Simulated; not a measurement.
## FeCo

Method: r²SCAN, scalar-relativistic; collinear spin; PAW, 500 eV, 12×12×12 k-mesh, Gaussian smearing of 0.05 eV. The datasets are the program's generated set soft_2.

```
Fe Co
1.0
     2.83793    0.00000    0.00000
     0.00000    2.83793    0.00000
     0.00000    0.00000    2.83793
Fe Co
1 1
Direct
  0.50000 0.50000 0.50000
  0.00000 0.00000 0.00000
```

The chain of runs began from a cell as deposited in COD, expanded in volume.

Magnetic state: ferromagnetic, site spin moments Fe 3.09; Co 1.96 μB.

The cell has space group Pm-3m (read at 0.01 Å). In it the stress is 0.00, 0.00, 0.00, 0.00, 0.00, 0.00 GPa and the largest force component 0.000 eV/Å. Each change below starts from this cell, without further relaxation. Stress is in GPa, positive in compression, in the order xx, yy, zz, yz, xz, xy; energies are counted from the cell above and are free energies with the smearing's entropy, which match forces and stress in a metal.

Question: What happens when atom 1 (Fe) is moved by 0.12 Å along x?

Answer: The energy changes by 59.2 meV per cell, and the force on it along the shift is -0.981 eV/Å (−F/u = 8.18 eV/Å²). Stress: 0.45, 1.30, 1.30, 0.00, 0.00, 0.00. Spin moments: Fe 3.07; Co 1.96 μB.
```
atom  Fx (eV/Å)     Fy     Fz
 Fe1     -0.981  0.000  0.000
 Co2      0.981  0.000  0.000
```
In a harmonic crystal the energy would rise by −½F·u = ½ × 8.18 × 0.12² eV = 58.9 meV, which matches.

Question: What stress follows from an engineering strain of 2 % in yy, atoms carried along?

Answer: -2.80, -5.53, -2.80, 0.00, 0.00, 0.00 GPa; the energy changes by 8.0 meV per cell. Spin moments: Fe 3.12; Co 1.97 μB.
The change of the stress over the strain gives a clamped-atom stiffness of about 276 GPa for this component, a secant value that lies under the elastic constant in tension and over it in compression, by several per cent for each per cent of strain.
In a harmonic crystal the energy would rise by V(½Cε² − σ₀ε), with σ₀ the stress of the unstrained cell, = 7.9 meV, which matches.

Question: All atoms and the cell are disturbed at random:
```xyz
2
Lattice="2.8595 -0.0168 0.0172 -0.0168 2.8111 -0.0108 0.0172 -0.0108 2.8601" Properties=species:S:1:pos:R:3 pbc="T T T"
Fe    1.4571    1.4559    1.4527
Co   -0.0272   -0.0641   -0.0195
```
Give the energy change, the stress and the forces.

Answer: 93.4 meV per cell; stress -0.07, 1.41, 0.03, 1.67, -1.39, 2.57 GPa. Spin moments: Fe 3.06; Co 1.96 μB.
```tsv
atom	Fx (eV/Å)	Fy	Fz
Fe1	-0.480	-1.055	-0.337
Co2	0.480	1.055	0.337
```

The run wasn't fully tested for a lower electronic state. Site moments are of spin, integrated over atomic spheres.

The moments barely respond to either displacement or strain, as expected of a strong ferromagnet. With the majority d states essentially full, the Fermi level cuts mainly through minority states, and modest changes in overlap transfer little charge between the spin channels. Cobalt's extra valence electron goes largely into the minority d states, hence its 1.96 μB against 3.09 μB on iron. The cobalt moment is somewhat above what is known for the ordered alloy, probably because the meta-GGA exaggerates exchange splitting in itinerant magnets.

The restoring force on iron probes the zone-centre optical motion of the two sublattices against each other, which is stable here. Both sites are inversion centres and remain so under homogeneous strain, so no internal relaxation is induced and the clamped-atom stiffness is also the relaxed one. The larger stress along the stretched axis than across it shows resistance to tetragonal distortion as well as to volume change. None of this establishes the stability of the ordered arrangement against chemical disorder.

Time and hardware: 4 timed runs behind this (inputs of 2 atoms) took 13 to 98 s of wall time each, on 4 threads of Arm Neoverse V2. Launch command: `dft run input.yaml --threads 4 --pin off --max-ram 7168MiB --backend cpu --events-out ev --progress --plain --runs-dir out`. The hosts were shared with other jobs. The program was a development build.
